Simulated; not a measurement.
## Sr₂N

Level of theory: DFT, PBEsol, scalar-relativistic, no spin polarisation; plane waves to 420 eV with PAW datasets, Γ-centred 10×10×10 mesh, 0.05 eV Gaussian smearing. The datasets are the program's generated set soft_2.

```
Sr N
1.0
     1.89522    1.09421    6.87894
    -1.89522    1.09421    6.87894
     0.00000   -2.18842    6.87894
Sr N
2 1
Direct
  0.26742 0.26742 0.26742
  0.73258 0.73258 0.73258
  0.00000 0.00000 0.00000
```

The chain of runs began from a cell as deposited in COD, expanded in volume.

The cell above was scaled in volume, and shape and atoms were relaxed at each volume within its symmetry. Energies are counted from the cell above.

Cell and atoms are those of this level's equilibrium.

```csv
V (Å³/atom),ΔE (meV/atom),P from the stress (GPa)
27.389,4.05,1.15
27.960,1.00,0.55
28.531,0.00,0.01
29.101,0.86,-0.51
29.672,3.36,-0.96
```

Do the energies and the pressures agree? Compare −ΔE/ΔV between neighbouring points (1 meV/Å³ = 0.1602 GPa) with the mean of their pressures.

```json
{"interval (Å³/atom)": "27.39 to 27.96", "−ΔE/ΔV (GPa)": "0.9", "mean P (GPa)": "0.9"}
{"interval (Å³/atom)": "27.96 to 28.53", "−ΔE/ΔV (GPa)": "0.3", "mean P (GPa)": "0.3"}
{"interval (Å³/atom)": "28.53 to 29.10", "−ΔE/ΔV (GPa)": "-0.2", "mean P (GPa)": "-0.3"}
{"interval (Å³/atom)": "29.10 to 29.67", "−ΔE/ΔV (GPa)": "-0.7", "mean P (GPa)": "-0.7"}
```
They differ by 0.03 GPa at most.

What do the two routes give for V0, B0 and B0′?

A third-order Birch–Murnaghan fit of the energies: V0 = 28.54 Å³/atom, B0 = 26 GPa, B0′ = 4.4. A polynomial of P in ln V, with B = −dP/d ln V at P = 0: V0 = 28.53 Å³/atom, B0 = 27 GPa, B0′ = 3.5. B0′ isn't converged to its last digit.

B0·V0 = 25.8 GPa × 28.54 Å³ = 4.60 eV/atom sets the scale: near the minimum ΔE ≈ ½ B0 V0 x², with x = V/V0 − 1, and a pressure of 0.26 GPa squeezes the volume by about 1 %. At the ends of the curve: x = −4.0 % predicts 3.8 meV/atom and the run gives 4.0; x = +4.0 % predicts 3.6 meV/atom and the run gives 3.4. The curve is steeper than the parabola on the compressed side and flatter on the expanded side: the bulk modulus rises with pressure.

The cell is a metal with an odd number of electrons, and spin polarisation wasn't tried.

Wall time of the runs with 3 atoms in the input, where recorded: PBEsol single point, 21 s; PBEsol fixed-volume relaxation (4 runs), 20 to 22 s each. They ran on 4 threads (processor not recorded). The times give a sense of scale, and aren't a controlled comparison. The program was a development build.
